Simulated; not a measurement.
**Field gradients of K3ScV2O8 from run to run**

Cell of run 1: a measured structure from the Crystallography Open Database (COD), taken as it stands.

Space group P-3m1 (No. 164); a = 5.7638, c = 7.4746 Å, γ = 120.00°.

```csv
site,Wyckoff,site symmetry,x,y,z
K1,2d,3m.,0.6667,0.3333,0.3103
K3,1a,-3m.,0.0000,0.0000,0.0000
Sc,1b,-3m.,0.0000,0.0000,0.5000
V,2d,3m.,0.6667,0.3333,0.7460
O7,2d,3m.,0.6667,0.3333,0.9650
O9,6i,.m.,0.3402,0.1701,0.6665
```

One atom of each set is listed.

Relaxed positions (PBE, cell held):

K1 (0.6667, 0.3333, 0.3146)
K3 (0.0000, 0.0000, 0.0000)
Sc (0.0000, 0.0000, 0.5000)
V (0.6667, 0.3333, 0.7500)
O7 (0.6667, 0.3333, 0.9715)
O9 (0.3396, 0.1698, 0.6683)

All runs are DFT with the program (plane waves and PAW, scalar-relativistic unless spin–orbit coupling is named, Γ-centred meshes, Fermi–Dirac smearing where given) in this cell.

Run 1: PBE, atoms as given; 420 eV, 5×5×4 k-points, smearing 0.02 eV.
Run 2: PBE, atoms relaxed; 420 eV, 5×5×4 k-points, smearing 0.02 eV.
Run 3: r2SCAN, at the relaxed atoms; 500 eV, 5×5×4 k-points, smearing 0.02 eV.

(1) What does each run give, and what moves the gradients most?

Results:

(1) 

| run | Sc V_zz (η) | V V_zz (η) | O7 V_zz (η) | O9 V_zz (η) |
| --- | --- | --- | --- | --- |
| 1 | -0.61 (0.00) | -2.53 (0.00) | 0.046 (0.00) | -2.12 (0.98) |
| 2 | -0.85 (0.00) | -2.87 (0.00) | 0.21 (0.00) | 2.23 (0.94) |
| 3 | -0.83 (0.00) | -2.66 (0.00) | 0.51 (0.00) | 2.41 (0.84) |

V_zz in 10²¹ V/m²; 4 of the 6 sets of like atoms are followed. Against run 1, the gradient tensors on these sites move by at most 0.34 in run 2 (V), 0.47 in run 3 (O7). Taken one at a time, the positions of the atoms (as given or relaxed) move the tensors on these sites by up to 0.34 (largest principal value of the change, on V), the functional (r2SCAN with its higher cutoff) by 0.30 (O7). On some sites the largest principal value moves to another axis from run to run, and the sign of V_zz can flip with it. On O9 η is near 1, so the change of sign is little more than a relabelling of axes.

In runs 1, 3 the atoms aren't at the calculated equilibrium (largest force 0.86, 0.47 eV/Å).

Run times: 3 timed runs behind this (inputs of 14 atoms) needed 26 to 75 s of wall time each, on one thread of Intel Xeon Platinum 8259CL (Skylake/Cascade Lake). Launch command: `dft run input.yaml --threads 1 --pin off --max-ram 2560MiB --backend cpu --events-out ev --progress --plain --runs-dir out`. The hosts were shared, so the times are rough. The program was a development build.
